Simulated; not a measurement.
# ZrGeTe: a prediction, then the measurements

All numbers below come from DFT r2SCAN, scalar-relativistic, plane waves, PAW.

Cutoff 500 eV; k points 10×10×4 on the computed 6-atom cell (Γ-centred); Gaussian smearing, width 0.10 eV; no spin polarisation.

Relaxed structure, symmetry kept:

```yaml
crystal:
  lattice:
    - [3.76569, 0.00000, 0.00000]
    - [0.00000, 3.76569, 0.00000]
    - [0.00000, 0.00000, 10.05208]
  atoms:
    - { symbol: Zr, position: [0.00000, 0.50000, 0.21489] }
    - { symbol: Zr, position: [0.50000, 0.00000, 0.78511] }
    - { symbol: Ge, position: [0.00000, 0.00000, 0.00000] }
    - { symbol: Ge, position: [0.50000, 0.50000, 0.00000] }
    - { symbol: Te, position: [0.00000, 0.50000, 0.65485] }
    - { symbol: Te, position: [0.50000, 0.00000, 0.34515] }
```

| Property | Result |
| --- | --- |
| Space group | P4/nmm (No. 129) |
| Volume per atom | 23.76 Å³ |
| Formation energy from the elements' standard states (uncorrected) | -0.898 eV/atom |
| Generalised Kohn–Sham band gap | none (metal) |
| Density of states at the Fermi level | 1.32 states/eV per cell |
| Löwdin character within 0.5 eV of the Fermi level | Zr 4d 62 %, Ge 4p 18 %, Te 5p 13 % |
| Bader charges (e) | Zr (2 in the cell) 1.62, Ge (2 in the cell) -0.65, Te (2 in the cell) -0.97 |

Spin-orbit coupling is left out, which matters for the bands of heavy elements. The cell holds layers, and where no dispersion correction was added their binding is poorly described.

**The experiment to reproduce.**

“Observation of Gapless Dirac Surface States in ZrGeTe”, 2017, arxiv:1711.08011 reports, for a bulk crystal of ZrGeTe at 300 K: lattice constant a 3.867 ± 0.008 Å; lattice constant c 8.579 ± 0.006 Å.

Measured lattice constant a of ZrGeTe: 3.867 Å (300 K; the paper above). This calculation gives 3.766 Å (-2.6 %). 2 values of this kind are on record (3.866 to 3.867 Å); this one was drawn at random, those with a stated uncertainty first. Against the measured lattice constant c of ZrGeTe, 8.579 Å (300 K; the paper above), the calculated 10.052 Å is off by +17.2 %. So large a difference can come from the functional (as between layers that it hardly binds), but also from another choice of axes, another phase or a misread value. 2 values of this kind are on record (8.579 to 8.599 Å); this one was drawn at random, those with a stated uncertainty first. The calculation is for 0 K without zero-point motion.

Timing: 4 timed runs behind this (inputs of 2 to 6 atoms) took 4.8 s to 3.4 min of wall time each, on 1 to 4 threads (processor not recorded). Of these: r2SCAN single point, 3.4 min on one thread. The program was a development build.
